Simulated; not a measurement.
## ¹⁷O NMR of the central transition in Ag₂CO₃

Cell: a computed structure from the Materials Project (it need not be an observed phase), atoms as given.

Space group P-6 (No. 174); a = 9.1601, c = 3.4083 Å, γ = 120.00°.

| site | Wyckoff | site symmetry | x | y | z |
| --- | --- | --- | --- | --- | --- |
| Ag1 | 3k | m.. | 0.6657 | 0.0073 | 0.5000 |
| Ag4 | 3j | m.. | 0.6640 | 0.6973 | 0.0000 |
| C7 | 1b | -6.. | 0.0000 | 0.0000 | 0.5000 |
| C8 | 1d | -6.. | 0.3333 | 0.6667 | 0.5000 |
| C9 | 1e | -6.. | 0.6667 | 0.3333 | 0.0000 |
| O10 | 3k | m.. | 0.9461 | 0.1073 | 0.5000 |
| O13 | 3k | m.. | 0.3887 | 0.8281 | 0.5000 |
| O16 | 3j | m.. | 0.5024 | 0.2611 | 0.0000 |

One atom of each set is listed.

Level of theory: DFT, r2SCAN, plane waves and PAW, scalar-relativistic, 500 eV cutoff, Γ-centred 3×3×7 k-points, Fermi–Dirac smearing 0.02 eV.

¹⁷O has I = 5/2 and Q = -25.58 mb (Pyykkö 2018); at 23.5 T its Larmor frequency is ν₀ = 135.7 MHz. Only the quadrupole interaction is simulated: positions count from each site's isotropic chemical shift, and J coupling is left out, as are shift anisotropy and dipolar coupling, which fast spinning averages.

Problem. What does the ¹⁷O spectrum (fast magic-angle spinning) show for each site?

Solution. 

```json
{"site": "O10", "first shell": "1 C at 1.30 Å, 3 Ag at 2.25–2.50 Å; also 1 Ag at 3.15 Å", "C_Q (MHz)": "-7.64", "η": "0.58", "P_Q (MHz)": "8.05", "δ_QIS (ppm)": "-21.1", "breadth (kHz)": "6.65"}
{"site": "O13", "first shell": "1 C at 1.30 Å, 3 Ag at 2.23–2.48 Å; also 1 Ag at 3.15 Å", "C_Q (MHz)": "-7.71", "η": "0.61", "P_Q (MHz)": "8.17", "δ_QIS (ppm)": "-21.8", "breadth (kHz)": "6.83"}
{"site": "O16", "first shell": "1 C at 1.31 Å; also 3 Ag at 2.38–2.55 Å", "C_Q (MHz)": "-7.84", "η": "0.64", "P_Q (MHz)": "8.36", "δ_QIS (ppm)": "-22.8", "breadth (kHz)": "7.14"}
```

δ_QIS = −(ν_Q²/30ν₀²)[I(I+1) − 3/4](1 + η²/3) × 10⁶ ppm with ν_Q = 3|C_Q|/[2I(2I−1)]; it falls as 1/B₀² in ppm, and the breadth as 1/B₀ in kHz.

At O10 and O13 V_zz points along its shortest bond, to C (within 3°) in each case. At O16 V_zz points along its bond to C (within 1°).

At this cell the principal stresses reach 6 GPa in size with r2SCAN, which can matter for small gradients. The largest force is 0.8 eV/Å, so the atoms aren't at the calculated equilibrium and relaxing them would move these values. Without spin–orbit coupling (the program notes it for Ag) the gradients can shift by some per cent, and by up to a factor of two, as the program warns.

Cost: the run behind this (18 atoms in its input) took 1.7 min of wall time on one thread of Arm Neoverse V1. Launch command: `dft run input.yaml --threads 1 --pin off --max-ram 2560MiB --backend cpu --events-out ev --progress --plain --runs-dir out`. The host was shared with other jobs. The program was a development build.
